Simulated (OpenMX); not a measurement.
# SnSe2 (P-3m1) in OpenMX: notebook

The runs below take SnSe2 through band structure, single point, equation of state, with LDA.

Program: OpenMX 3.8.5. These are calculated values, not measurements. Logs are shortened: lines on timing, memory, paths and dates and some standing lists are left out, and cuts for length are marked.

## Step 1: Starting point

The structure is trigonal, space group P-3m1 (No. 164). The conventional cell has a = 3.811 Å, b = 3.811 Å, c = 6.136 Å, α = 90.00°, β = 90.00°, γ = 120.00°. Sn (site symmetry -3m) has 6 Se at 2.68 Å as nearest neighbours. Se (site symmetry 3m) is surrounded by 3 Sn at 2.68 Å.

## Step 2: Band structure, LDA

File SnSe2.dat:

```
System.CurrrentDirectory             ./
System.Name                          SnSe2
DATA.PATH                            ./DFT_DATA13
level.of.stdout                      1
level.of.fileout                     1
Species.Number                       2
<Definition.of.Atomic.Species
  Sn  Sn7.0-s3p2d2           Sn_CA13
  Se  Se7.0-s3p2d2           Se_CA13
Definition.of.Atomic.Species>

Atoms.Number                         3
Atoms.SpeciesAndCoordinates.Unit     FRAC
<Atoms.SpeciesAndCoordinates
    1  Sn    0.0000000000    0.0000000000    0.0000000000   7.000  7.000
    2  Se    0.6666666667    0.3333333333    0.7510000000   3.000  3.000
    3  Se    0.3333333333    0.6666666667    0.2490000000   3.000  3.000
Atoms.SpeciesAndCoordinates>

Atoms.UnitVectors.Unit               Ang
<Atoms.UnitVectors
     3.8110000000    0.0000000000    0.0000000000
    -1.9055000000    3.3004228138    0.0000000000
     0.0000000000    0.0000000000    6.1360000000
Atoms.UnitVectors>

scf.XcType                           LDA
scf.SpinPolarization                 off
scf.ElectronicTemperature            580.226
scf.energycutoff                     500.0
scf.maxIter                          100
scf.EigenvalueSolver                 band
scf.Kgrid                            9 9 5
scf.Mixing.Type                      rmm-diisk
scf.Init.Mixing.Weight               0.05
scf.Min.Mixing.Weight                0.001
scf.Max.Mixing.Weight                0.3
scf.Mixing.History                   25
scf.Mixing.StartPulay                8
scf.criterion                        1.0e-8
scf.stress.tensor                    on
MD.Type                              nomd
Band.dispersion                      on
Band.Nkpath                          9
<Band.kpath
   17   0.000000  0.000000  0.000000    0.500000  0.000000  0.000000  G M
   10   0.500000  0.000000  0.000000    0.333333  0.333333  0.000000  M K
   20   0.333333  0.333333  0.000000    0.000000  0.000000  0.000000  K G
    9   0.000000  0.000000  0.000000    0.000000  0.000000  0.500000  G A
   17   0.000000  0.000000  0.500000    0.500000  0.000000  0.500000  A L
   10   0.500000  0.000000  0.500000    0.333333  0.333333  0.500000  L H
   20   0.333333  0.333333  0.500000    0.000000  0.000000  0.500000  H A
    9   0.500000  0.000000  0.500000    0.500000  0.000000  0.000000  L M
    9   0.333333  0.333333  0.000000    0.333333  0.333333  0.500000  K H
Band.kpath>
```

Potentials or basis: OpenMX 2013 LDA set, Sn7.0-s3p2d2, Se7.0-s3p2d2, grid cutoff 500 Ry.

Launch:

```
openmx SnSe2.dat -nt 1 > SnSe2.std
```

SnSe2.out:

```text
Required cutoff energy (Ryd) for 3D-grids = 500.0000
      Used cutoff energy (Ryd) for 3D-grids = 513.7927, 513.7927, 517.9525
  Num. of grids of a-, b-, and c-axes = 45, 45, 84

  Num.Grid1.    45
  Num.Grid2.    45
  Num.Grid3.    84

  Cell_Volume =    520.823279051535 (Bohr^3)
  GridVol     =      0.003061865250 (Bohr^3)
  Cell vectors (bohr) of the grid cell (gtv)
    gtv_a =  0.160038794277,  0.000000000000,  0.000000000000
    gtv_b = -0.080019397139,  0.138597661434,  0.000000000000
    gtv_c =  0.000000000000,  0.000000000000,  0.138039984118
    |gtv_a| =  0.160038794277
    |gtv_b| =  0.160038794276
    |gtv_c| =  0.138039984118

***********************************************************

***********************************************************
                  SCF history at MD= 1
***********************************************************

   SCF=   1  NormRD=  1.000000000000  Uele= -15.786423751986
   SCF=   2  NormRD=  1.033053296290  Uele= -15.858107251145
   SCF=   3  NormRD=  0.991994270221  Uele= -15.876349085397
   SCF=   4  NormRD=  0.521942138991  Uele= -16.094589834613
   SCF=   5  NormRD=  0.311940315104  Uele= -16.191332981310
   SCF=   6  NormRD=  0.204242205151  Uele= -16.235236429230
   SCF=   7  NormRD=  0.140231065512  Uele= -16.256028381255
   SCF=   8  NormRD=  0.098392540494  Uele= -16.266414641534
   SCF=   9  NormRD=  0.013723573069  Uele= -16.273680949701
   SCF=  10  NormRD=  0.006515388180  Uele= -16.282739010030
   SCF=  11  NormRD=  0.000686030506  Uele= -16.279366492556
   SCF=  12  NormRD=  0.000071967316  Uele= -16.279577732591
   SCF=  13  NormRD=  0.000004126198  Uele= -16.279525343970
   SCF=  14  NormRD=  0.000000353957  Uele= -16.279526491523
   SCF=  15  NormRD=  0.000000036284  Uele= -16.279526503112
   SCF=  16  NormRD=  0.000000001121  Uele= -16.279526509858

***********************************************************
        Total energy (Hartree) at MD = 1
***********************************************************

  Uele.        -16.279526509858

  Ukin.         57.411722127360
  UH0.        -817.753355245026
  UH1.           0.011902388053
  Una.         -47.593804083053
  Unl.          -8.058051623320
  Uxc0.         -9.019278354009
  Uxc1.         -9.019278354009
  Ucore.       742.866204863646
  Uhub.          0.000000000000
  Ucs.           0.000000000000
  Uzs.           0.000000000000
  Uzo.           0.000000000000
  Uef.           0.000000000000
  UvdW           0.000000000000
  Utot.        -91.153938280359

  Note:
[... 19 lines left out ...]
  (see also PRB 72, 045121(2005) for the energy contributions)

  Chemical potential (Hartree)      -0.196342010153

***********************************************************
           Eigenvalues (Hartree) of SCF KS-eq.
***********************************************************

   Chemical Potential (Hatree) =  -0.19634201015265
   Number of States            =  25.99999999999998
   Eigenvalues
              Up-spin           Down-spin

   kloop=0
   k1=  -0.44444 k2=  -0.44445 k3=  -0.40000

    1   -0.98695119695083  -0.98695119695083
    2   -0.98410395007724  -0.98410395007724
    3   -0.98265961833228  -0.98265961833228
    4   -0.98138442662807  -0.98138442662807
    5   -0.98107371661632  -0.98107371661632
    6   -0.66028624541531  -0.66028624541531
[... 11 lines left out ...]
   18    0.00183064609340   0.00183064609340
   19    0.02190945716010   0.02190945716010
   [... 38 higher levels ...]

   kloop=1
   k1=  -0.44444 k2=  -0.44445 k3=  -0.20000

    1   -0.98694784598939  -0.98694784598939
    2   -0.98410524352192  -0.98410524352192
    3   -0.98266262752962  -0.98266262752962
    4   -0.98138320508682  -0.98138320508682
    5   -0.98108051935100  -0.98108051935100
    6   -0.66216552839766  -0.66216552839766
[... 11 lines left out ...]
   18    0.01482157032828   0.01482157032828
   19    0.02821388016171   0.02821388016171
   [... 38 higher levels ...]

   [... 200 further k-points ...]

   kloop=202
   k1=   0.00000 k2=  -0.00000 k3=   0.00000

    1   -0.98466722801255  -0.98466722801255
    2   -0.98466722534909  -0.98466722534909
    3   -0.98230511690932  -0.98230511690932
    4   -0.98194084125174  -0.98194084125174
    5   -0.98194083896471  -0.98194083896471
    6   -0.72772526371714  -0.72772526371714
[... 11 lines left out ...]
   18    0.09981767296737   0.09981767296737
   19    0.12738881000154   0.12738881000154
   [... 38 higher levels ...]

***********************************************************
                   Mulliken populations
***********************************************************

  Total spin moment (muB)   0.000000000

                    Up spin      Down spin     Sum           Diff
      1   Sn      6.627241357  6.627241357  13.254482714   0.000000000
      2   Se      3.186379321  3.186379321   6.372758643   0.000000000
      3   Se      3.186379321  3.186379321   6.372758643   0.000000000

 Sum of MulP: up   =    13.00000 down          =    13.00000
              total=    26.00000 ideal(neutral)=    26.00000

  Decomposed Mulliken populations

    1   Sn          Up spin      Down spin     Sum           Diff
            multiple
  s           0    0.619024494  0.619024494   1.238048988   0.000000000
   sum over m      0.619024494  0.619024494   1.238048988   0.000000000
  s           1    0.014142346  0.014142346   0.028284693   0.000000000
   sum over m      0.014142346  0.014142346   0.028284693   0.000000000
  s           2   -0.008092764 -0.008092764  -0.016185528   0.000000000
   sum over m     -0.008092764 -0.008092764  -0.016185528   0.000000000
   sum over m+mul  0.625074076  0.625074076   1.250148152   0.000000000
  px          0    0.251484984  0.251484984   0.502969967   0.000000000
  py          0    0.251485191  0.251485191   0.502970382   0.000000000
  pz          0    0.253102973  0.253102973   0.506205946   0.000000000
   sum over m      0.756073147  0.756073147   1.512146295   0.000000000
  px          1   -0.004579200 -0.004579200  -0.009158399   0.000000000
  py          1   -0.004579379 -0.004579379  -0.009158759   0.000000000
  pz          1    0.001706612  0.001706612   0.003413225   0.000000000
   sum over m     -0.007451966 -0.007451966  -0.014903933   0.000000000
   sum over m+mul  0.748621181  0.748621181   1.497242362   0.000000000
  d3z^2-r^2   0    0.999958789  0.999958789   1.999917577   0.000000000
  dx^2-y^2    0    0.999485092  0.999485092   1.998970184   0.000000000
  dxy         0    0.999485097  0.999485097   1.998970193   0.000000000
  dxz         0    0.997991265  0.997991265   1.995982530   0.000000000
  dyz         0    0.997991266  0.997991266   1.995982532   0.000000000
   sum over m      4.994911508  4.994911508   9.989823017   0.000000000
  d3z^2-r^2   1    0.047851188  0.047851188   0.095702377   0.000000000
  dx^2-y^2    1    0.052880583  0.052880583   0.105761167   0.000000000
  dxy         1    0.052880340  0.052880340   0.105760679   0.000000000
  dxz         1    0.052511190  0.052511190   0.105022381   0.000000000
  dyz         1    0.052511290  0.052511290   0.105022581   0.000000000
   sum over m      0.258634592  0.258634592   0.517269184   0.000000000
   sum over m+mul  5.253546100  5.253546100  10.507092201   0.000000000

    2   Se          Up spin      Down spin     Sum           Diff
            multiple
  s           0    0.966143263  0.966143263   1.932286527   0.000000000
   sum over m      0.966143263  0.966143263   1.932286527   0.000000000
  s           1    0.015234509  0.015234509   0.030469018   0.000000000
   sum over m      0.015234509  0.015234509   0.030469018   0.000000000
  s           2    0.001566273  0.001566273   0.003132547   0.000000000
   sum over m      0.001566273  0.001566273   0.003132547   0.000000000
   sum over m+mul  0.982944046  0.982944046   1.965888091   0.000000000
  px          0    0.679747368  0.679747368   1.359494737   0.000000000
  py          0    0.679747145  0.679747145   1.359494290   0.000000000
  pz          0    0.740378247  0.740378247   1.480756493   0.000000000
   sum over m      2.099872760  2.099872760   4.199745520   0.000000000
  px          1    0.007211905  0.007211905   0.014423809   0.000000000
  py          1    0.007211864  0.007211864   0.014423728   0.000000000
  pz          1    0.009084955  0.009084955   0.018169910   0.000000000
   sum over m      0.023508724  0.023508724   0.047017448   0.000000000
   sum over m+mul  2.123381484  2.123381484   4.246762968   0.000000000
  d3z^2-r^2   0    0.010685389  0.010685389   0.021370777   0.000000000
  dx^2-y^2    0    0.012923370  0.012923370   0.025846739   0.000000000
  dxy         0    0.012923315  0.012923315   0.025846630   0.000000000
  dxz         0    0.018943476  0.018943476   0.037886952   0.000000000
  dyz         0    0.018943548  0.018943548   0.037887096   0.000000000
   sum over m      0.074419097  0.074419097   0.148838194   0.000000000
  d3z^2-r^2   1    0.000753700  0.000753700   0.001507399   0.000000000
  dx^2-y^2    1   -0.000611392 -0.000611392  -0.001222784   0.000000000
  dxy         1   -0.000611399 -0.000611399  -0.001222798   0.000000000
  dxz         1    0.003051875  0.003051875   0.006103751   0.000000000
  dyz         1    0.003051911  0.003051911   0.006103822   0.000000000
   sum over m      0.005634695  0.005634695   0.011269390   0.000000000
   sum over m+mul  0.080053792  0.080053792   0.160107584   0.000000000

    3   Se          Up spin      Down spin     Sum           Diff
            multiple
  s           0    0.966143263  0.966143263   1.932286527   0.000000000
   sum over m      0.966143263  0.966143263   1.932286527   0.000000000
  s           1    0.015234509  0.015234509   0.030469018   0.000000000
   sum over m      0.015234509  0.015234509   0.030469018   0.000000000
  s           2    0.001566273  0.001566273   0.003132547   0.000000000
   sum over m      0.001566273  0.001566273   0.003132547   0.000000000
   sum over m+mul  0.982944046  0.982944046   1.965888091   0.000000000
  px          0    0.679747368  0.679747368   1.359494737   0.000000000
  py          0    0.679747145  0.679747145   1.359494290   0.000000000
  pz          0    0.740378247  0.740378247   1.480756493   0.000000000
   sum over m      2.099872760  2.099872760   4.199745520   0.000000000
  px          1    0.007211905  0.007211905   0.014423809   0.000000000
  py          1    0.007211864  0.007211864   0.014423728   0.000000000
  pz          1    0.009084955  0.009084955   0.018169910   0.000000000
   sum over m      0.023508724  0.023508724   0.047017448   0.000000000
   sum over m+mul  2.123381484  2.123381484   4.246762967   0.000000000
  d3z^2-r^2   0    0.010685389  0.010685389   0.021370777   0.000000000
  dx^2-y^2    0    0.012923370  0.012923370   0.025846739   0.000000000
  dxy         0    0.012923315  0.012923315   0.025846630   0.000000000
  dxz         0    0.018943476  0.018943476   0.037886952   0.000000000
  dyz         0    0.018943548  0.018943548   0.037887096   0.000000000
   sum over m      0.074419097  0.074419097   0.148838194   0.000000000
  d3z^2-r^2   1    0.000753700  0.000753700   0.001507399   0.000000000
  dx^2-y^2    1   -0.000611392 -0.000611392  -0.001222784   0.000000000
  dxy         1   -0.000611399 -0.000611399  -0.001222798   0.000000000
  dxz         1    0.003051875  0.003051875   0.006103751   0.000000000
  dyz         1    0.003051911  0.003051911   0.006103822   0.000000000
   sum over m      0.005634695  0.005634695   0.011269390   0.000000000
   sum over m+mul  0.080053792  0.080053792   0.160107584   0.000000000

***********************************************************
       xyz-coordinates (Ang) and forces (Hartree/Bohr)
***********************************************************

<coordinates.forces
  3
    1    Sn     0.00000   0.00000   0.00000   0.000000000003  0.000000000000  0.000000000001
    2    Se     1.90550   1.10014   4.60814  -0.000000008773  0.000044168336 -0.015123900487
    3    Se    -0.00000   2.20028   1.52786   0.000000008771 -0.000044168336  0.015123900487
coordinates.forces>

***********************************************************
       Fractional coordinates of the final structure
***********************************************************

     1     Sn     0.00000000000000   0.00000000000000   0.00000000000000
     2     Se     0.66666666670000   0.33333333330000   0.75100000000000
     3     Se     0.33333333330000   0.66666666670000   0.24900000000000
```

Wall time 94 s (1 thread of Arm Neoverse V2, shared host); peak memory 1.1 GiB.

Results:

- Free energy: -2480.4251 eV
- Pressure: 2.1 GPa
- Largest force: 0.778 eV/Å
- Band gap on the k mesh: 0.57 eV, indirect (least direct gap 0.92 eV)
- Band gap along the path: 0.53 eV, indirect (least direct gap 0.92 eV)
- Mulliken charges: Sn +0.75; Se -0.37 e

Forces on the atoms (eV/Å):
```
Sn   0.000  0.000  0.000
Se   0.000  0.002 -0.778
Se   0.000 -0.002  0.778
```

Levels at the corners of the path, in eV from the valence-band top:
| point | band 10 | band 11 | band 12 | band 13 | band 14 | band 15 | band 16 | band 17 |
| --- | --- | --- | --- | --- | --- | --- | --- | --- |
| Γ | -0.79 | -0.47 | -0.47 | -0.06 | 0.86 | 2.86 | 4.43 | 4.43 |
| M | -3.02 | -2.81 | -1.33 | -0.38 | 0.97 | 3.67 | 5.18 | 5.30 |
| K | -3.85 | -3.52 | -1.62 | -1.62 | 1.16 | 4.96 | 6.61 | 6.61 |
| Γ | -0.79 | -0.47 | -0.47 | -0.06 | 0.86 | 2.86 | 4.43 | 4.43 |
| A | -0.88 | -0.88 | -0.32 | -0.32 | 2.27 | 2.83 | 4.16 | 4.16 |
| L | -2.64 | -2.11 | -0.93 | -0.78 | 0.66 | 4.25 | 4.66 | 4.76 |
| H | -4.36 | -3.90 | -0.42 | -0.42 | 2.34 | 4.59 | 4.59 | 5.26 |
| A|L | -0.88 | -0.88 | -0.32 | -0.32 | 2.27 | 2.83 | 4.16 | 4.16 |
| M|K | -3.02 | -2.81 | -1.33 | -0.38 | 0.97 | 3.67 | 5.18 | 5.30 |
| H | -4.36 | -3.90 | -0.42 | -0.42 | 2.34 | 4.59 | 4.59 | 5.26 |

Caveat: Mulliken charges move with the basis; spin-orbit coupling is left out, which moves the levels of the heavy elements; the basis of atomic orbitals isn't converged, which shifts pressures, moduli and gaps.

(Part 1 of 2 ends here.)
